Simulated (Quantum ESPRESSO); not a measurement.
# InTe (Fm-3m) in Quantum ESPRESSO: settings compared, part 2 of 2

Quantum ESPRESSO 7.5. Earlier steps stand in the parts before.

## 4. Band structure, SCAN

File pw.in:

```
&CONTROL
  calculation = 'scf'
  prefix = 'pwscf'
  outdir = './tmp'
  pseudo_dir = './pseudo'
  tprnfor = .true.
  tstress = .true.
  disk_io = 'low'
/
&SYSTEM
  ibrav = 0
  A = 4.35577777
  nat = 2
  ntyp = 2
  ecutwfc = 70
  nbnd = 22
  input_dft = 'scan'
  occupations = 'smearing'
  smearing = 'fd'
  degauss = 0.00367493
  nosym = .true.
/
&ELECTRONS
  conv_thr = 1d-08
  electron_maxstep = 120
  mixing_beta = 0.5
/
ATOMIC_SPECIES
Te   127.6000 Te_ONCV_PBE-1.2.upf
In   114.8180 In_ONCV_PBE-1.2.upf
CELL_PARAMETERS alat
   0.0000000000    0.7071067815    0.7071067815
   0.7071067815    0.0000000000    0.7071067815
   0.7071067815    0.7071067815    0.0000000000
ATOMIC_POSITIONS alat
Te     0.7071067815    0.7071067815    0.7071067815
In     0.0000000000    0.0000000000    0.0000000000
K_POINTS automatic
6 6 6 0 0 0
```

File bands.in:

```
&CONTROL
  calculation = 'bands'
  prefix = 'pwscf'
  outdir = './tmp'
  pseudo_dir = './pseudo'
  disk_io = 'low'
  verbosity = 'high'
/
&SYSTEM
  ibrav = 0
  A = 4.35577777
  nat = 2
  ntyp = 2
  ecutwfc = 70
  nbnd = 22
  input_dft = 'scan'
  occupations = 'smearing'
  smearing = 'fd'
  degauss = 0.00367493
  nosym = .true.
/
&ELECTRONS
  conv_thr = 1d-08
  electron_maxstep = 120
  mixing_beta = 0.5
  diago_full_acc = .true.
  startingwfc = 'random'
/
ATOMIC_SPECIES
Te   127.6000 Te_ONCV_PBE-1.2.upf
In   114.8180 In_ONCV_PBE-1.2.upf
CELL_PARAMETERS alat
   0.0000000000    0.7071067815    0.7071067815
   0.7071067815    0.0000000000    0.7071067815
   0.7071067815    0.7071067815    0.0000000000
ATOMIC_POSITIONS alat
Te     0.7071067815    0.7071067815    0.7071067815
In     0.0000000000    0.0000000000    0.0000000000
K_POINTS crystal
60
 0.0000000000  0.0000000000  0.0000000000 1
 0.0625000000  0.0000000000  0.0625000000 1
 0.1250000000  0.0000000000  0.1250000000 1
 0.1875000000  0.0000000000  0.1875000000 1
 0.2500000000  0.0000000000  0.2500000000 1
 0.3125000000  0.0000000000  0.3125000000 1
 0.3750000000  0.0000000000  0.3750000000 1
 0.4375000000  0.0000000000  0.4375000000 1
 0.5000000000  0.0000000000  0.5000000000 1
 0.5000000000  0.0625000000  0.5625000000 1
 0.5000000000  0.1250000000  0.6250000000 1
 0.5000000000  0.1875000000  0.6875000000 1
 0.5000000000  0.2500000000  0.7500000000 1
 0.4375000000  0.3125000000  0.7500000000 1
 0.3750000000  0.3750000000  0.7500000000 1
 0.3375000000  0.3375000000  0.6750000000 1
 0.3000000000  0.3000000000  0.6000000000 1
 0.2625000000  0.2625000000  0.5250000000 1
 0.2250000000  0.2250000000  0.4500000000 1
 0.1875000000  0.1875000000  0.3750000000 1
 0.1500000000  0.1500000000  0.3000000000 1
 0.1125000000  0.1125000000  0.2250000000 1
 0.0750000000  0.0750000000  0.1500000000 1
 0.0375000000  0.0375000000  0.0750000000 1
 0.0000000000  0.0000000000  0.0000000000 1
 0.0625000000  0.0625000000  0.0625000000 1
 0.1250000000  0.1250000000  0.1250000000 1
 0.1875000000  0.1875000000  0.1875000000 1
 0.2500000000  0.2500000000  0.2500000000 1
 0.3125000000  0.3125000000  0.3125000000 1
 0.3750000000  0.3750000000  0.3750000000 1
 0.4375000000  0.4375000000  0.4375000000 1
 0.5000000000  0.5000000000  0.5000000000 1
 0.5250000000  0.4500000000  0.5250000000 1
 0.5500000000  0.4000000000  0.5500000000 1
 0.5750000000  0.3500000000  0.5750000000 1
 0.6000000000  0.3000000000  0.6000000000 1
 0.6250000000  0.2500000000  0.6250000000 1
 0.5833333333  0.2500000000  0.6666666667 1
 0.5416666667  0.2500000000  0.7083333333 1
 0.5000000000  0.2500000000  0.7500000000 1
 0.5000000000  0.2857142857  0.7142857143 1
 0.5000000000  0.3214285714  0.6785714286 1
 0.5000000000  0.3571428571  0.6428571429 1
 0.5000000000  0.3928571429  0.6071428571 1
 0.5000000000  0.4285714286  0.5714285714 1
 0.5000000000  0.4642857143  0.5357142857 1
 0.5000000000  0.5000000000  0.5000000000 1
 0.4821428571  0.4821428571  0.5357142857 1
 0.4642857143  0.4642857143  0.5714285714 1
 0.4464285714  0.4464285714  0.6071428571 1
 0.4285714286  0.4285714286  0.6428571429 1
 0.4107142857  0.4107142857  0.6785714286 1
 0.3928571429  0.3928571429  0.7142857143 1
 0.3750000000  0.3750000000  0.7500000000 1
 0.6250000000  0.2500000000  0.6250000000 1
 0.5937500000  0.1875000000  0.5937500000 1
 0.5625000000  0.1250000000  0.5625000000 1
 0.5312500000  0.0625000000  0.5312500000 1
 0.5000000000  0.0000000000  0.5000000000 1
```

Potentials or basis: SG15 PBE 1.2.

Run with:

```bash
$ OMP_NUM_THREADS=1 pw.x -in pw.in > pw.out
$ OMP_NUM_THREADS=1 pw.x -in bands.in > bands.out
```

pw.out:

```text
This program is part of the open-source Quantum ESPRESSO suite
     for quantum simulation of materials; please cite
         "P. Giannozzi et al., J. Phys.:Condens. Matter 21 395502 (2009);
         "P. Giannozzi et al., J. Phys.:Condens. Matter 29 465901 (2017);
         "P. Giannozzi et al., J. Chem. Phys. 152 154105 (2020);
     in publications or presentations arising from this work. More details at

     IMPORTANT: XC functional enforced from input :
     Exchange-correlation= SCAN
                           (   0   0   0   0   0 263 267)
     Any further DFT definition will be discarded
     Please, verify this is what you really want

     G-vector sticks info
     --------------------
     sticks:   dense  smooth     PW     G-vecs:    dense   smooth      PW
     Sum        1285    1285    379                30923    30923    5029

     Using Slab Decomposition

     bravais-lattice index     =            0
     lattice parameter (alat)  =       8.2312  a.u.
     unit-cell volume          =     394.3472 (a.u.)^3
     number of atoms/cell      =            2
     number of atomic types    =            2
     number of electrons       =        29.00
     number of Kohn-Sham states=           22
     kinetic-energy cutoff     =      70.0000  Ry
     charge density cutoff     =     280.0000  Ry
     scf convergence threshold =      1.0E-08
     mixing beta               =       0.5000
     number of iterations used =            8  plain     mixing
     Exchange-correlation= SCAN
                           (   0   0   0   0   0 263 267)

     celldm(1)=   8.231227  celldm(2)=   0.000000  celldm(3)=   0.000000
     celldm(4)=   0.000000  celldm(5)=   0.000000  celldm(6)=   0.000000
[... 45 lines left out ...]
         2        In     tau(   2) = (   0.0000000   0.0000000   0.0000000  )

     number of k points=   112  Fermi-Dirac smearing, width (Ry)=  0.0037

     Number of k-points >= 100: set verbosity='high' to print them.

     Dense  grid:    30923 G-vectors     FFT dimensions: (  45,  45,  45)

     WARNING: libxc functional with ID  263 depends
      on external parameters: check the user_guide of
      QE if you need to modify them or to check their
      default values.

     Initial potential from superposition of free atoms

     starting charge      28.8566, renormalised to      29.0000
     Starting wfcs are random

     Self-consistent Calculation

     iteration #  1     ecut=    70.00 Ry     beta= 0.50
     Davidson diagonalization with overlap
     ethr =  1.00E-02,  avg # of iterations =  9.0

     total energy              =    -277.50803044 Ry
     estimated scf accuracy    <      61.94841866 Ry
[... 64 lines left out ...]
     iteration # 11     ecut=    70.00 Ry     beta= 0.50
     Davidson diagonalization with overlap
     ethr =  9.58E-10,  avg # of iterations =  1.1

     End of self-consistent calculation

     Number of k-points >= 100: set verbosity='high' to print the bands.

     the Fermi energy is    10.4751 ev

!    total energy              =    -278.00576804 Ry
     estimated scf accuracy    <          2.0E-09 Ry
     smearing contrib. (-TS)   =      -0.00133290 Ry
     internal energy E=F+TS    =    -278.00443514 Ry

     The total energy is F=E-TS. E is the sum of the following terms:
     one-electron contribution =    -105.13931458 Ry
     hartree contribution      =      64.56253372 Ry
     xc contribution           =     -31.09190176 Ry
     ewald contribution        =    -206.33575251 Ry

     convergence has been achieved in  11 iterations

     Forces acting on atoms (cartesian axes, Ry/au):

     atom    1 type  1   force =     0.00000063    0.00000028   -0.00000090
     atom    2 type  2   force =    -0.00000063   -0.00000028    0.00000090

     Total force =     0.000002     Total SCF correction =     0.000009
     SCF correction compared to forces is large: reduce conv_thr to get better values

     Computing stress (Cartesian axis) and pressure

          total   stress  (Ry/bohr**3)                   (kbar)     P=       -1.99
  -0.00001353  -0.00000000   0.00000000           -1.99       -0.00        0.00
  -0.00000000  -0.00001353   0.00000000           -0.00       -1.99        0.00
   0.00000000   0.00000000  -0.00001353            0.00        0.00       -1.99

=------------------------------------------------------------------------------=
   JOB DONE.
=------------------------------------------------------------------------------=
```

bands.out:

```text
This program is part of the open-source Quantum ESPRESSO suite
     for quantum simulation of materials; please cite
         "P. Giannozzi et al., J. Phys.:Condens. Matter 21 395502 (2009);
         "P. Giannozzi et al., J. Phys.:Condens. Matter 29 465901 (2017);
         "P. Giannozzi et al., J. Chem. Phys. 152 154105 (2020);
[... 716 lines left out ...]
   -25.6341 -25.6311 -25.6311 -25.5909 -25.5890  -3.9500  -3.6330  -3.6226
    -3.5621  -3.5621  -0.5306   5.2905   6.3718   7.2593   7.2593  14.0227
    17.7912  17.7912  19.0514  22.0124  23.6416  23.6416

=------------------------------------------------------------------------------=
   JOB DONE.
=------------------------------------------------------------------------------=
```

What came out:

```yaml
Free_energy: -3782.4612 eV
Pressure: -0.2 GPa
Band_gap_on_the_k_mesh: none (metal or under the smearing width)
```

Levels at the corners of the path, in eV from the Fermi level:
```tsv
point	band 11	band 12	band 13	band 14	band 15	band 16	band 17	band 18	band 19	band 20
Γ	-12.95	-2.25	-1.58	-1.58	-1.58	5.71	5.71	5.71	6.43	6.43
X	-11.01	-5.18	-4.10	-3.22	-3.22	3.55	7.32	7.32	8.58	11.54
W	-11.05	-5.59	-4.35	-4.35	0.47	2.89	6.04	6.04	8.69	8.69
K	-11.10	-5.82	-4.74	-2.65	-1.31	4.64	5.13	6.38	7.36	10.28
Γ	-12.95	-2.25	-1.58	-1.58	-1.58	5.71	5.71	5.71	6.43	6.43
L	-11.75	-7.09	-1.23	-1.23	1.56	2.27	2.27	2.33	9.56	10.73
U	-11.10	-5.82	-4.74	-2.65	-1.31	4.64	5.13	6.38	7.36	10.28
W	-11.05	-5.59	-4.35	-4.35	0.47	2.89	6.04	6.04	8.69	8.69
L	-11.75	-7.09	-1.23	-1.23	1.56	2.27	2.27	2.33	9.56	10.73
K	-11.10	-5.82	-4.74	-2.65	-1.31	4.64	5.13	6.38	7.36	10.28
U	-11.10	-5.82	-4.74	-2.65	-1.31	4.64	5.13	6.38	7.36	10.28
X	-11.01	-5.18	-4.10	-3.22	-3.22	3.55	7.32	7.32	8.58	11.54
```

Caveat: the k mesh is coarse; the potentials were made for another functional, which shifts forces and pressure; spin-orbit coupling is left out, which moves the levels of the heavy elements.

## 5. Overview

```csv
level,k mesh,SCF threshold,symmetry,gap on the mesh (eV),pressure (GPa)
AM05,8 × 8 × 8,4e-10 Ry,-,none,0.5
r2SCAN,6 × 6 × 6,1e-08 Ry,off,none,0.5
SCAN,6 × 6 × 6,1e-08 Ry,off,none,-0.2
```

Alike in all rows: task band structure; potentials or basis SG15 PBE 1.2; no spin polarisation; cell as given; cutoff (eV) 952; smearing fermi-dirac 0.05 eV.

Every run on the cell as given and a fine mesh finds a metal. The pressure there spans -0.2 GPa (SCAN) to 0.5 GPa (r2SCAN); a positive pressure means that this level wants a larger cell, a negative one a smaller.

Caveats: the potentials were made for another functional, which shifts forces and pressure; spin-orbit coupling is left out, which moves the levels of the heavy elements; some levels on the path didn't converge (some runs).

Absolute energies hang on the potentials; compare differences alone.
